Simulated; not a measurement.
## NaCNO under changes of volume

One of the cells (45.925 Å³/atom); the others are scaled copies at fixed shape and fractional positions:

```xyz
4
Lattice="4.3952 -4.7443 0.0000 4.3952 4.7443 0.0000 -4.0968 0.0000 4.4049" Properties=species:S:1:pos:R:3 pbc="T T T"
Na   -1.9060    0.0000    2.5120
O    -0.1623    0.0000    1.1841
N     4.7391    0.0000    3.1716
C     4.6390    0.0000    4.3647
```

The cell comes from a database or a generator and needn't be the stable form of this composition.

- Program: an electronic-structure code
- Functional: PBE
- Potentials or basis: built-in PAW
- Cutoff: 420 eV (not typed: the program's choice for these potentials)
- k mesh: 5 × 5 × 6
- Occupations: fermi-dirac, width 0.05 eV
- Spin: no spin polarisation

```tsv
volume (Å³/atom)	energy over the lowest point (meV/atom)	pressure (GPa)	gap on the mesh (eV)	largest force (eV/Å)
43.170	12.87	1.8	3.83	2.260
44.088	4.74	1.1	3.82	1.386
45.007	0.58	0.4	3.80	0.578
45.925	0.00	-0.2	3.79	0.277
46.844	2.62	-0.7	3.78	0.944
47.762	?	?	?	?
48.681	16.49	-1.7	3.75	2.244
```

Question: What does the run at 47.762 Å³/atom give?

Answer: Energy over the lowest point 8.21 meV/atom; pressure -1.2 GPa; gap on the mesh 3.76 eV; largest force 1.613 eV/Å.

Worked out: A Birch-Murnaghan fit of order 3 (a polynomial in V^(-2/3)) to the other rows has its minimum at 45.62 Å³/atom with B0 = V·E''(V) = 29 GPa and B' = 3.9 at fixed shape and positions, which overstates the stiffness. It gives 8.22 meV/atom at 47.762 Å³/atom, against the run's 8.21, and -dE/dV = -1.2 GPa, against -1.2. A straight line through the other rows of the gap, of slope -0.663 eV per unit of ln V, gives 3.76 eV, against the run's 3.76.

Energies are extrapolated to zero smearing.

Caveats: odd divisions of the mesh miss points on the zone boundary, where band edges often lie, so the gap on the mesh can be too wide; forces of over 1 eV/Å show positions far from the minimum, so gaps and moduli don't describe the material at rest (some runs).

A mesh can miss the band edges.

Run times: 7 timed runs behind this (PBE single point; inputs of 4 atoms) took 2.9 to 4.3 s of wall time each (median 3 s), on 2 threads of Intel Xeon 6975P-C (Granite Rapids). Launch command: `dft run input.yaml --threads 2 --pin off --max-ram 5120MiB --backend cpu --events-out ev --progress --plain --runs-dir out`. The hosts were shared, so the times are rough. The program was a development build.
